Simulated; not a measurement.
# How far is PAW off for NbPd3?

```
Nb Pd
1.0
    -1.90885    1.90885    3.92621
     1.90885   -1.90885    3.92621
     1.90885    1.90885   -3.92621
Nb Pd
1 3
Direct
  0.00000 0.00000 0.00000
  0.75000 0.25000 0.50000
  0.25000 0.75000 0.50000
  0.50000 0.50000 0.00000
```

Atom numbers follow the list: Nb1, Pd2, Pd3, Pd4.

Conventional cell: a = 3.818 Å, b = 3.818 Å, c = 7.852 Å, α = 90.00°, β = 90.00°, γ = 90.00°. Nb (atom 1) is surrounded by 12 Pd at 2.70 to 2.74 Å. Around Pd (atom 2) lie 8 Pd at 2.70 to 2.74 Å and 4 Nb at 2.74 Å. Around Pd (atom 4) lie 4 Nb at 2.70 Å and 8 Pd at 2.74 Å.

The geometry is COD entry 1522416, unchecked; take it as a test cell. The listed cell was then made from it by scaling, straining or moving an atom.

Spin polarisation is left out, and whether a magnetic state lies lower isn't shown here.

Levels of theory: DFT, LDA, PAW with the program's default frozen-core files, scalar-relativistic; DFT, LDA, all-electron PAW with datasets made for the crystal, scalar-relativistic; DFT, LDA, all-electron LAPW, scalar-relativistic.

For PAW: a Γ-centred 15×15×15 k mesh, Fermi–Dirac smearing of 0.03 eV, cutoff 420 eV, no spin polarisation; the PAW files were made with PBE, and the program remakes their frozen cores for this functional. The crystal-made all-electron datasets (AE datasets) take a cutoff of 280 eV at this cell. LAPW targets a basis error of 0.5 meV/atom. The runs share mesh, smearing and spin set-up. Plane-wave (PAW) pressures include the program's estimate of the Pulay term.

Stress and pressure are positive in compression.

The change that made this cell: volume scaled by 0.96.

Spin–orbit coupling is left out, which moves gradients at and beside heavy atoms by some per cent and at worst by a factor of two.

In a metal, gradients converge slowly with the k mesh: the values move by tens of per cent from one mesh to another, at times in sign, so only the comparison on one mesh counts.

```json
{"quantity": "pressure (GPa)", "PAW": "5.72", "AE datasets": "5.74", "LAPW": "5.74"}
{"quantity": "stress xx (GPa)", "PAW": "5.82", "AE datasets": "5.84", "LAPW": "5.84"}
{"quantity": "stress zz (GPa)", "PAW": "5.51", "AE datasets": "5.54", "LAPW": "5.54"}
{"quantity": "largest principal field gradient Vzz at Nb1 (10²¹ V/m²)", "PAW": "-2.33", "AE datasets": "-2.39", "LAPW": "–"}
{"quantity": "largest principal field gradient Vzz at Pd2 (10²¹ V/m²)", "PAW": "1.70", "AE datasets": "1.67", "LAPW": "–"}
{"quantity": "largest principal field gradient Vzz at Pd4 (10²¹ V/m²)", "PAW": "-12.00", "AE datasets": "-12.04", "LAPW": "–"}
```

PAW's pressure differs from the LAPW value by -0.03 GPa.

Timing: 3 timed runs behind this (inputs of 4 atoms) needed 35 s to 8.4 min of wall time each, on one thread of AMD EPYC 7R43 (Zen 3). Launch command: `dft run input.yaml --threads 1 --pin off --max-ram 4096MiB --backend cpu --events-out ev --progress --plain --runs-dir out`. The hosts were shared with other jobs. The program was a development build.
